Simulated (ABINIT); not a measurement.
HoSb:

```
Ho Sb
1.0
     0.00000    3.06500    3.06500
     3.06500    0.00000    3.06500
     3.06500    3.06500    0.00000
Ho Sb
1 1
Direct
  0.00000 0.00000 0.00000
  0.50000 0.50000 0.50000
```

Base run:

| Item | Value |
| --- | --- |
| Program | ABINIT 10.8.3 (patched build) |
| Functional | PBE |
| Potentials or basis | JTH PAW PBE v2.0 |
| Cutoff | 680 eV |
| k mesh | 6 × 6 × 6 |
| Occupations | fermi-dirac, width 0.05 eV |
| Spin | collinear spin, ferromagnetic start |
| Starting moments | [4.0, 0.0] μB |

Its results: band gap on the k mesh none (metal or under the smearing width); pressure 3.3 GPa; net moment 3.74 μB per cell; site moments Ho +3.67; Sb +0.02 μB.

Task: The run is repeated on the same cell with these changes: functional from PBE to PBEsol; k mesh from 6 × 6 × 6 to 3 × 3 × 3. What comes out?

Result: Band gap on the k mesh none (metal or under the smearing width); pressure 0.8 GPa; net moment -0.17 μB per cell; site moments Ho -0.18; Sb +0.00 μB.

Several settings changed at once, so the effect can't be laid on one alone.

Caveats: some runs use coarse meshes; the magnetic or orbital state may not be the lowest; spin-orbit coupling is left out, which moves the levels of the heavy elements; without U or exact exchange the f levels are misplaced, which can close gaps and shift moments and volumes; the PAW data sets were made with another functional, which shifts forces and pressure a little (some runs); the moment fell far below its start of 4 μB, so a state of higher moment may lie lower in energy (some runs).

Wall times with 2 atoms in the input: PBEsol single point, 2.5 min; PBE single point, 5.1 min. They ran on one thread of Arm Neoverse V2. Launch command: `abinit run.abi > log 2>&1`. Each time covers all that its run computed. The hosts were shared, so the times are rough.
